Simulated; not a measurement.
**Equation of state of LaZn**

```
La Zn
1.0
     3.75000    0.00000    0.00000
     0.00000    3.75000    0.00000
     0.00000    0.00000    3.75000
La Zn
1 1
Cartesian
  1.8750 1.8750 1.8750
  0.0000 0.0000 0.0000
```

Conventional cell: a = 3.750 Å, b = 3.750 Å, c = 3.750 Å, α = 90.00°, β = 90.00°, γ = 90.00°. Around La (atom 1) lie 8 Zn at 3.25 Å. Zn (atom 2) is surrounded by 8 La at 3.25 Å.

The cell is COD entry 9008827, as deposited and not checked against the literature; nothing was relaxed.

No spin–orbit coupling, which matters for the heavy atoms here.

Methods: DFT, PBE, all-electron LAPW, scalar-relativistic; DFT, PBE, PAW with the program's default frozen-core files, scalar-relativistic.

For LAPW: a Γ-centred 9×9×9 k mesh, Fermi–Dirac smearing of 0.05 eV, basis error target 1 meV/atom, no spin polarisation. PAW takes a cutoff of 420 eV at this cell. The runs share mesh, smearing and spin set-up. Plane-wave (PAW) pressures include the program's estimate of the Pulay term.

The cell above is scaled evenly, with fractional coordinates and shape held.

```
V/V(cell)  V (Å³/atom)  P, LAPW (GPa)  P, PAW (GPa)
   0.9600       25.313           2.84          2.81
   0.9800       25.840           1.70          1.68
   1.0000       26.367           0.66          0.65
   1.0200       26.895          -0.27         -0.29
   1.0400       27.422          -1.12         -1.14
```

Question: What do Birch–Murnaghan fits to the pressures give?

Answer: LAPW: V0 = 26.74 Å³/atom, B0 = 47 GPa, B0′ = 3.9; PAW: V0 = 26.73 Å³/atom, B0 = 47 GPa, B0′ = 3.9.

PAW's V0 lies -0.04 % from the all-electron value and its B0 0.0 %. Symmetry fixes shape and coordinates here, so this is the relaxed modulus.

Timing: 10 timed runs behind this (inputs of 2 atoms) took 4.9 to 27 s of wall time each (median 10 s), on one thread of Intel Xeon Platinum 8259CL (Skylake/Cascade Lake). Launch command: `dft run input.yaml --threads 1 --pin off --max-ram 2048MiB --backend cpu --events-out ev --progress --plain --runs-dir out`. The hosts were shared with other jobs. The program was a development build.
